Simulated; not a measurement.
Random displacements in ZrO₂

These are results of DFT PBE, scalar-relativistic, plane waves, PAW, not measurements. Settings: plane waves to 420 eV, k-mesh 6×6×6 (Γ-centred), Gaussian smearing 0.05 eV. No spin polarisation. Energies are free energies at this smearing, counted from the undisturbed cell; pressure is positive in compression.

Zero of the scan (as given, not relaxed at this level; this fluorite-type form isn't the usual structure):

```xyz
12
Lattice="5.0700 0.0000 0.0000 0.0000 -5.0700 0.0000 0.0000 0.0000 -5.0700" Properties=species:S:1:pos:R:3 pbc="T T T"
Zr    0.0000   -2.5350   -2.5350
Zr    2.5350    0.0000   -2.5350
Zr    2.5350   -2.5350    0.0000
Zr    0.0000    0.0000    0.0000
O     1.2675   -1.2675   -1.2675
O     3.8025   -3.8025   -1.2675
O     3.8025   -1.2675   -3.8025
O     1.2675   -3.8025   -3.8025
O     3.8025   -3.8025   -3.8025
O     1.2675   -1.2675   -3.8025
O     1.2675   -3.8025   -1.2675
O     3.8025   -1.2675   -1.2675
```

The atoms are displaced (Å, in the unstrained cell):

```
atom ux uy uz
 Zr1   0.012  -0.016   0.048
 Zr2  -0.054  -0.056  -0.019
 Zr3   0.045   0.034  -0.017
 Zr4   0.053   0.037   0.040
  O5  -0.038  -0.013  -0.004
  O6   0.030   0.011   0.009
  O7   0.011   0.025   0.043
  O8   0.055  -0.018  -0.058
  O9  -0.060   0.008  -0.009
 O10  -0.004   0.031  -0.047
 O11  -0.070  -0.026  -0.003
 O12   0.018  -0.017   0.017
```

Strain (Voigt, engineering shear): (-0.0166, 0.0172, -0.0304, 0.0346, -0.0411, -0.0521).

Problem. What are the energy change, the stress and the forces?

Solution. ΔE = 91.2 meV/atom; stress (xx, yy, zz, yz, xz, xy; compression positive) (22.09, 6.56, 27.90, -4.89, 3.96, 5.10) GPa; gap on the mesh 3.03 eV.
| atom | Fx (eV/Å) | Fy | Fz |
| --- | --- | --- | --- |
| Zr1 | -1.03 | -0.20 | -0.65 |
| Zr2 | 1.30 | 0.79 | 0.22 |
| Zr3 | 0.36 | -0.49 | 0.18 |
| Zr4 | -1.58 | -0.13 | -0.36 |
| O5 | 0.45 | 0.27 | 0.17 |
| O6 | -1.23 | 0.07 | 0.16 |
| O7 | -0.46 | 0.00 | 0.12 |
| O8 | -1.00 | 0.80 | 1.43 |
| O9 | 1.33 | -0.18 | -0.07 |
| O10 | 0.39 | -1.06 | 0.19 |
| O11 | 1.64 | 0.08 | -0.99 |
| O12 | -0.17 | 0.06 | -0.40 |

Cost: 1 run of about 1.1 core-minutes, on Arm Neoverse V2 (shared hosts).